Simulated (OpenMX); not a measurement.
Here is an OpenMX 3.8.5 calculation.

File W2C.dat:

```
System.CurrrentDirectory             ./
System.Name                          W2C
DATA.PATH                            ./DFT_DATA13
level.of.stdout                      1
level.of.fileout                     1
Species.Number                       2
<Definition.of.Atomic.Species
  W   W7.0-s3p2d2f1          W_PBE13
  C   C6.0-s2p2d1            C_PBE13
Definition.of.Atomic.Species>

<Hubbard.U.values
  W   1s 0.0 2s 0.0 3s 0.0 1p 0.0 2p 0.0 1d 2.0 2d 0.0 1f 0.0
  C   1s 0.0 2s 0.0 1p 0.0 2p 0.0 1d 0.0
Hubbard.U.values>

Atoms.Number                         3
Atoms.SpeciesAndCoordinates.Unit     FRAC
<Atoms.SpeciesAndCoordinates
    1  W     0.6387890000    0.2842840000    0.2624980000   6.250  5.750  ex
    2  W     0.3362250000    0.6472240000    0.7469040000   5.750  6.250  ex
    3  C    -0.0032020000   -0.0454710000    0.0024100000   2.000  2.000  off
Atoms.SpeciesAndCoordinates>

Atoms.UnitVectors.Unit               Ang
<Atoms.UnitVectors
     3.0700456420    0.0000000000    0.0000000000
    -1.5350228210    2.6587375167    0.0000000000
     0.0000000000    0.0000000000    4.6784280000
Atoms.UnitVectors>

scf.XcType                           GGA-PBE
scf.SpinPolarization                 on
scf.Hubbard.U                        on
scf.Hubbard.Occupation               dual
scf.ElectronicTemperature            580.226
scf.energycutoff                     400.0
scf.maxIter                          120
scf.EigenvalueSolver                 band
scf.Kgrid                            7 7 5
scf.Mixing.Type                      rmm-diisk
scf.Init.Mixing.Weight               0.05
scf.Min.Mixing.Weight                0.001
scf.Max.Mixing.Weight                0.3
scf.Mixing.History                   25
scf.Mixing.StartPulay                8
scf.criterion                        1.0e-7
MD.Type                              nomd
Dos.fileout                          on
Dos.Erange                           -20.0 10.0
Dos.Kgrid                            9 9 6
```

The input dos.in:

```
1
1
```

pdos.in

```
1
2
1 2 3
```

Potentials or basis: OpenMX 2013 PBE set, W7.0-s3p2d2f1, C6.0-s2p2d1, grid cutoff 400 Ry.

Run with:

```sh
$ openmx W2C.dat -nt 1 > W2C.std
$ DosMain W2C.Dos.val W2C.Dos.vec < dos.in
$ DosMain W2C.Dos.val W2C.Dos.vec < pdos.in
```

Problem. Predict the largest force.

Solution. 0.808 eV/Å.

Problem. Predict the net moment.

Solution. 0.00 μB per cell.

Problem. What does it give for the band gap on the k mesh?

Solution. None (metal or under the smearing width).

Forces on the atoms (eV/Å):
```
W    0.568  0.194 -0.318
W    0.146 -0.533  0.136
C   -0.712  0.336  0.181
```

Caveat: U acts on the first radial function of the shell alone, so its value doesn't carry over to other programs; the basis of atomic orbitals isn't converged, which shifts pressures, moduli and gaps; the U is typed as a test and isn't derived for this compound. The state reached can hang on the start; a lower one may exist.

Timing: the OpenMX run behind this (3 atoms in its input) needed 7.2 min on one thread of Arm Neoverse V1. The host was shared with other jobs.
